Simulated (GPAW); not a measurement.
HfC:

```
CELL_PARAMETERS angstrom
0.00000 2.32500 2.32500
2.32500 0.00000 2.32500
2.32500 2.32500 0.00000
ATOMIC_POSITIONS crystal
Hf 0.50000 0.50000 0.50000
C 0.00000 0.00000 0.00000
```

| Quantity | Value |
| --- | --- |
| Program | GPAW 26.7.0 |
| Task | relaxation of cell and atoms |
| Functional | LDA |
| Potentials or basis | the program's PAW data sets (release 1.2.1) made for this functional |
| Cutoff | 800 eV |
| Basis | pw |
| k mesh | 10 × 10 × 10 |
| Occupations | fermi-dirac, width 0.05 eV |
| Spin | no spin polarisation |

At the start: pressure -11.3 GPa; volume 12.57 Å³/atom.

Q: Where does the relaxation end?

A: Over 9 steps the energy falls by 20.0 meV/atom and the volume is 11.99 Å³/atom (-4.6 %); space group Fm-3m (No. 225, to 0.05 Å).

The path:
| step | energy change (eV) | largest force (eV/Å) | pressure (GPa) | volume (Å³) |
| --- | --- | --- | --- | --- |
| 1 | 0.0000 | 0.0000 | -11.26 | 25.14 |
| 2 | -0.0198 | 0.0000 | -8.25 | 24.81 |
| 3 | -0.0383 | 0.0000 | -2.67 | 24.25 |
| 4 | -0.0346 | 0.0000 | 4.32 | 23.63 |
| 5 | -0.0354 | 0.0000 | 3.98 | 23.65 |
| 6 | -0.0367 | 0.0000 | 3.33 | 23.71 |
| 7 | -0.0382 | 0.0000 | 2.44 | 23.79 |
| 8 | -0.0394 | 0.0000 | 1.37 | 23.88 |
| 9 | -0.0400 | 0.0000 | 0.21 | 23.98 |

Final structure:
```xyz
2
Lattice="0.0000 2.2888 2.2888 2.2888 0.0000 2.2888 2.2888 2.2888 0.0000" Properties=species:S:1:pos:R:3 pbc="T T T"
Hf    2.2888    2.2888    2.2888
C     0.0000    0.0000    0.0000
```

Caveat: the real-space grid changes only in steps as the cell moves.

The LDA cell relaxation behind this (2 atoms in its input) took 3 min of wall time on one thread of Arm Neoverse V1. The host was shared with other jobs, which can slow a run.
